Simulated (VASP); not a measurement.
# Al3Ni2 (P-3m1) in VASP: single point with PBE

Aim: the single point of Al3Ni2 with PBE.

Everything below comes from runs of VASP 6.6.1. Logs are shortened: lines on timing, memory, paths and dates and some standing lists are left out, and cuts for length are marked.

## 1. The cell of the first run

It takes space group P-3m1 (No. 164, trigonal). The conventional cell has a = 3.921 Å, b = 3.921 Å, c = 4.758 Å, α = 90.00°, β = 90.00°, γ = 120.00°. Al (site symmetry -3m) is surrounded by 6 Ni at 2.37 Å. Al (site symmetry 3m) has 5 Ni at 2.37 to 2.47 Å and 3 Al at 2.66 Å as nearest neighbours. Ni (site symmetry 3m) has 8 Al at 2.37 to 2.47 Å and 3 Ni at 2.66 Å as nearest neighbours.

The cell comes from a database or a generator and needn't be the stable form of this composition.

## 2. Single point, PBE (equal strain along all axes, cell held, atoms relaxed: -3.0 %)

File INCAR:

```
PREC = Accurate ; ENCUT = 520
EDIFF = 1E-6 ; ISMEAR = 0
SIGMA = 0.1 ; LREAL = False
LASPH = True ; NELM = 100
ALGO = Fast ; ISIF = 2
LWAVE = False ; LCHARG = False
GGA = PE ; NBANDS = 22
```

File KPOINTS:

```
Automatic mesh
0
Gamma
  12 12 8
```

File POSCAR:

```
Al3Ni2
1.0
    3.9214598363      0.0000000000      0.0000000000
   -1.9607299181      3.3960838381      0.0000000000
    0.0000000000      0.0000000000      4.7582049401
Al Ni
3 2
Direct
    0.0000000000      0.0000000000      0.0000000000
    0.3333333333      0.6666666667      0.6460345900
    0.6666666667      0.3333333333      0.3539654100
    0.3333333333      0.6666666667      0.1474448120
    0.6666666667      0.3333333333      0.8525551880
```

Potentials or basis: VASP PAW PBE potentials, release 64 (Al, Ni).

Launch:

```sh
cat potpaw_PBE.64/Al/POTCAR potpaw_PBE.64/Ni/POTCAR > POTCAR
mpirun -np 1 vasp_std > vasp.out
```

OUTCAR:

```text
PREC = Accurate
   ENCUT = 520
   EDIFF = 1E-6
   ISMEAR = 0
   LREAL = False
   LASPH = True
   NELM = 100
   ISIF = 2
   GGA = PE

 ion  position               nearest neighbor table
   1  0.000  0.000  0.000-   4 2.37   5 2.37   4 2.37   5 2.37   5 2.37   4 2.37   2 2.82   3 2.82
                             2 2.82   3 2.82   2 2.82   3 2.82
   2  0.333  0.667  0.646-   4 2.37   4 2.39   5 2.47   5 2.47   5 2.47   3 2.66   3 2.66   3 2.66
                             1 2.82   1 2.82   1 2.82
   3  0.667  0.333  0.354-   5 2.37   5 2.39   4 2.47   4 2.47   4 2.47   2 2.66   2 2.66   2 2.66
                             1 2.82   1 2.82   1 2.82
   4  0.333  0.667  0.147-   1 2.37   1 2.37   1 2.37   2 2.37   2 2.39   3 2.47   3 2.47   3 2.47
                             5 2.66   5 2.66   5 2.66
   5  0.667  0.333  0.853-   1 2.37   1 2.37   1 2.37   3 2.37   3 2.39   2 2.47   2 2.47   2 2.47
                             4 2.66   4 2.66   4 2.66

  LATTYP: Found a hexagonal cell.
 ALAT       =     3.9214598363
 C/A-ratio  =     1.2133759209

  Lattice vectors:

 A1 = (   3.9214598363,   0.0000000000,   0.0000000000)
 A2 = (  -1.9607299181,   3.3960838381,   0.0000000000)
 A3 = (   0.0000000000,   0.0000000000,   4.7582049401)

Analysis of symmetry for initial positions (statically):
=====================================================================
 Subroutine PRICEL returns:
 Original cell was already a primitive cell.

 Routine SETGRP: Setting up the symmetry group for a
 hexagonal supercell.

 Subroutine GETGRP returns: Found 12 space group operations
 (whereof 12 operations were pure point group operations)
 out of a pool of 24 trial point group operations.

The static configuration has the point symmetry D_3d.

Analysis of symmetry for dynamics (positions and initial velocities):
=====================================================================
 Subroutine PRICEL returns:
 Original cell was already a primitive cell.

 Routine SETGRP: Setting up the symmetry group for a
 hexagonal supercell.

 Subroutine GETGRP returns: Found 12 space group operations
 (whereof 12 operations were pure point group operations)
 out of a pool of 24 trial point group operations.

The dynamic configuration has the point symmetry D_3d.

 Subroutine INISYM returns: Found 12 space group operations
 (whereof 12 operations are pure point group operations),
 and found     1 'primitive' translations

----------------------------------------------------------------------------------------

                                     Primitive cell

  volume of cell :      63.3679

  direct lattice vectors                    reciprocal lattice vectors
     3.921459836  0.000000000  0.000000000     0.255007074  0.147228403  0.000000000
    -1.960729918  3.396083838  0.000000000     0.000000000  0.294456806  0.000000000
     0.000000000  0.000000000  4.758204940     0.000000000  0.000000000  0.210163289

  length of vectors
     3.921459836  3.921459836  4.758204940     0.294456806  0.294456806  0.210163289

  position of ions in fractional coordinates (direct lattice)
     0.000000000  0.000000000  0.000000000
     0.333333333  0.666666667  0.646034590
     0.666666667  0.333333333  0.353965410
     0.333333333  0.666666667  0.147444812
     0.666666667  0.333333333  0.852555188

  ion indices of the primitive-cell ions
   primitive index   ion index
                 1           1
                 2           2
                 3           3
                 4           4
                 5           5

----------------------------------------------------------------------------------------

 KPOINTS: Automatic mesh

Automatic generation of k-mesh.
 Grid dimensions read from file:
 generate k-points for:   12   12    8

 Generating k-lattice:

  Cartesian coordinates                     Fractional coordinates (reciprocal lattice)
     0.021250590  0.012269034  0.000000000     0.083333333  0.000000000  0.000000000
     0.000000000  0.024538067  0.000000000     0.000000000  0.083333333  0.000000000
     0.000000000  0.000000000  0.026270411     0.000000000  0.000000000  0.125000000

  Length of vectors
     0.024538067  0.024538067  0.026270411

  Shift w.r.t. Gamma in fractional coordinates (k-lattice)
     0.000000000  0.000000000  0.000000000

 Subroutine IBZKPT returns following result:
 ===========================================

 Found    131 irreducible k-points:

 Following reciprocal coordinates:
            Coordinates               Weight
  0.000000  0.000000  0.000000      1.000000
  0.083333 -0.000000  0.000000      6.000000
  0.166667 -0.000000  0.000000      6.000000
  0.250000 -0.000000  0.000000      6.000000
  0.333333 -0.000000  0.000000      6.000000
  0.416667  0.000000  0.000000      6.000000
[... 16 lines left out ...]
  0.166667 -0.000000  0.125000      6.000000
  0.000000  0.166667  0.125000      6.000000
 [... further k-points ...]
   k-points           NKPTS =    131   k-points in BZ     NKDIM =    131   number of bands    NBANDS=     22
   number of dos      NEDOS =    301   number of ions     NIONS =      5
   total plane-waves  NPLWV =  32400
   dimension x,y,z NGX =    30 NGY =   30 NGZ =   36
   dimension x,y,z NGXF=    60 NGYF=   60 NGZF=   72
   ions per type =               3   2
   NGX,Y,Z   is equivalent  to a cutoff of  12.72, 12.72, 12.58 a.u.
   NGXF,Y,Z  is equivalent  to a cutoff of  25.44, 25.44, 25.16 a.u.
 SYSTEM =  unknown system
   PREC   = accura    normal or accurate (medium, high low for compatibility)
   ISTART =      0    job   : 0-new  1-cont  2-samecut
   ICHARG =      2    charge: 1-file 2-atom 10-const
   ISPIN  =      1    spin polarized calculation?
   LNONCOLLINEAR =      F non collinear calculations
   LSORBIT =      F    spin-orbit coupling
   LASPH  =      T    aspherical Exc in radial PAW
   ENCUT  =  520.0 eV  38.22 Ry    6.18 a.u.   7.29  7.29  8.85*2*pi/ulx,y,z
   NELM   =    100;   NELMIN=  2; NELMDL= -5     # of ELM steps
   EDIFF  = 0.1E-05   stopping-criterion for ELM
   LREAL  =      F    real-space projection
   EDIFFG = 0.1E-04   stopping-criterion for IOM
   NSW    =      0    number of steps for IOM
   IBRION =     -1    ionic relax: 0-MD 1-quasi-New 2-CG
   NFREE  =      0    steps in history (QN), initial steepest desc. (CG)
   ISIF   =      2    stress and relaxation
   ISYM   =      2    0-nonsym 1-usesym 2-fastsym
   POTIM  = 0.5000    time-step for ionic-motion
   TEBEG  =    0.0;   TEEND  =   0.0 temperature during run
   PSTRESS=    0.0 pullay stress
   NELECT =      29.0000    total number of electrons
   NUPDOWN=      -1.0000    fix difference up-down
   EMIN   =  10.00;   EMAX   =-10.00  energy-range for DOS
   EFERMI =   0.00;   METHOD = LEGACY
   ISMEAR =     0;   SIGMA  =   0.10  broadening in eV -4-tet -1-fermi 0-gaus
   EFERMI_NEDOS =   21; number of points for ismear=-14 and -15
   IALGO  =     68    algorithm
   IMIX   =      4    mixing-type and parameters
     AMIX     =   0.40;   BMIX     =  1.00
     AMIX_MAG =   1.60;   BMIX_MAG =  1.00
  volume/ion in A,a.u.               =      12.67        85.53
  Fermi-wavevector in a.u.,A,eV,Ry     =   1.261589  2.384057 21.655108  1.591606
  Thomas-Fermi vector in A             =   2.395040
   LORBIT       =      0    0 simple, 1 ext, 2 COOP (PROOUT), +10 PAW based schemes
   GGA     = PE    functional components
   LHFCALC =     F    Hartree Fock is set to
   AEXX    =    0.0000 exact exchange contribution
   IVDW    =     0    specifies the selected vdW correction
   LEPSILON=     F    determine dielectric tensor
   LRPA    =     F    only Hartree local field effects (RPA)
 non-spin polarized calculation
 RMM-DIIS sequential band-by-band and
 Gauss-broadening in eV      SIGMA  =   0.10
  energy-cutoff  :      520.00
  volume of cell :       63.37
 maximum number of plane-waves:      1751
 NGX is ok and might be reduce to    30
   NGX = 15   NGY = 15   NGZ = 17

 number of electron      29.0000035 magnetization

 Free energy of the ion-electron system (eV)
  ---------------------------------------------------
  ext. energy  EPLUGINS =         0.00000000
  ---------------------------------------------------
  free energy    TOTEN  =       -24.99943137 eV

  energy without entropy =      -24.99322512  energy(sigma->0) =      -24.99632824

 E-fermi :   9.3472     XC(G=0): -11.5339

 val. band max:        9.3418634714   @ k =   0.1667   0.0833   0.2500
 cond. band min:       9.3477967237   @ k =   0.0833   0.0833   0.0000
 fundamental gap:      0.0059332523
 Fermi energy:         9.3471695818

 k-point     1 :       0.0000    0.0000    0.0000
  band No.  band energies     occupation
      1      -1.6223      2.00000
      2       3.8778      2.00000
      3       4.3221      2.00000
      4       5.5227      2.00000
      5       5.5227      2.00000
      6       6.1150      2.00000
[... 14 lines left out ...]
     21      16.6413      0.00000
     22      16.6799      0.00000

 k-point     2 :       0.0833   -0.0000    0.0000
  band No.  band energies     occupation
      1      -1.5313      2.00000
      2       3.9321      2.00000
      3       4.3525      2.00000
      4       5.4859      2.00000
      5       5.5598      2.00000
      6       6.0707      2.00000
[... 14 lines left out ...]
     21      16.1272      0.00000
     22      16.1970      0.00000

 k-point     3 :       0.1667   -0.0000    0.0000
  band No.  band energies     occupation
      1      -1.2598      2.00000
      2       4.0782      2.00000
      3       4.4099      2.00000
      4       5.3570      2.00000
      5       5.6692      2.00000
      6       5.9387      2.00000
[... 14 lines left out ...]
     21      15.7068      0.00000
     22      16.2061      0.00000
[... 476 lines left out ...]
 k-point    23 :       0.1667   -0.0000    0.1250
  band No.  band energies     occupation
      1      -1.1592      2.00000
      2       3.3230      2.00000
      3       4.7706      2.00000
      4       5.4291      2.00000
      5       5.6682      2.00000
      6       5.9439      2.00000
[... 14 lines left out ...]
     21      15.8425      0.00000
     22      16.6472      0.00000

 k-point    24 :       0.0000    0.1667    0.1250
  band No.  band energies     occupation
      1      -1.1596      2.00000
      2       3.3305      2.00000
      3       4.8344      2.00000
      4       5.3425      2.00000
      5       5.6351      2.00000
      6       5.9867      2.00000
[... 14 lines left out ...]
     21      15.8532      0.00000
     22      16.2159      0.00000

 [... further k-points ...]
[... 5 lines left out ...]
  --------------------------------------------------------------------------------------
  -------------------------------------------------------------------------------------
  Total        5.6671248      5.6671248      6.0670471      0.0000000     -0.0000000      0.0000000
  in kB      143.2860922    143.2860922    153.3976222      0.0000000     -0.0000000      0.0000000
  external PRESSURE =     146.6566022 kB  Pullay stress =       0.0000000 kB

 VOLUME and BASIS-vectors are now :
 -----------------------------------------------------------------------------
  energy-cutoff  :      520.00
  volume of cell :       63.37
      direct lattice vectors                 reciprocal lattice vectors
     3.921459836  0.000000000  0.000000000     0.255007074  0.147228403  0.000000000
    -1.960729918  3.396083838  0.000000000     0.000000000  0.294456806  0.000000000
     0.000000000  0.000000000  4.758204940     0.000000000  0.000000000  0.210163289

 POSITION                                       TOTAL-FORCE (eV/Angst)
 -----------------------------------------------------------------------------------
      0.00000      0.00000      0.00000         0.000000      0.000000      0.000000
     -0.00000      2.26406      3.07396        -0.000000     -0.000000      0.003936
      1.96073      1.13203      1.68424         0.000000      0.000000     -0.003936
     -0.00000      2.26406      0.70157        -0.000000      0.000000      0.012095
      1.96073      1.13203      4.05663         0.000000     -0.000000     -0.012095
 -----------------------------------------------------------------------------------
    total drift:                               -0.000000      0.000000      0.000000

  FREE ENERGIE OF THE ION-ELECTRON SYSTEM (eV)
  ---------------------------------------------------
  free  energy   TOTEN  =       -24.9994313683 eV

  energy  without entropy=      -24.9932251171  energy(sigma->0) =      -24.99632824
```

Wall time 3.6 min (1 thread of AMD EPYC 7R13 (Zen 3), shared host); peak memory 0.26 GiB.

Results:

```
Free energy            : -24.9994 eV
Pressure               : 14.7 GPa
Largest force          : 0.012 eV/Å
Band gap on the k mesh : none (metal or under the smearing width)
```

Forces in eV/Å, atoms in the order of the input:
```
Al   0.000  0.000  0.000
Al   0.000  0.000  0.004
Al   0.000  0.000 -0.004
Ni   0.000  0.000  0.012
Ni   0.000  0.000 -0.012
```

Levels at points of the mesh, in eV from the Fermi level:
```
           k point  band 12  band 13  band 14  band 15  band 16  band 17  band 18  band 19
(0.00, 0.00, 0.00)    -1.81    -1.39     1.31     1.31     3.29     3.29     4.71     5.22
(0.50, 0.00, 0.00)    -1.99    -1.68    -1.66    -1.30     1.48     2.25     2.43     4.91
(0.00, 0.00, 0.50)    -1.92     2.84     2.84     2.94     2.94     3.33     4.51     4.64
(0.50, 0.00, 0.50)    -1.90    -1.87    -1.13    -0.33     1.60     2.25     3.53     6.65
```

Spin polarisation is off, so any magnetic state and its effect on volume and gap are missing.
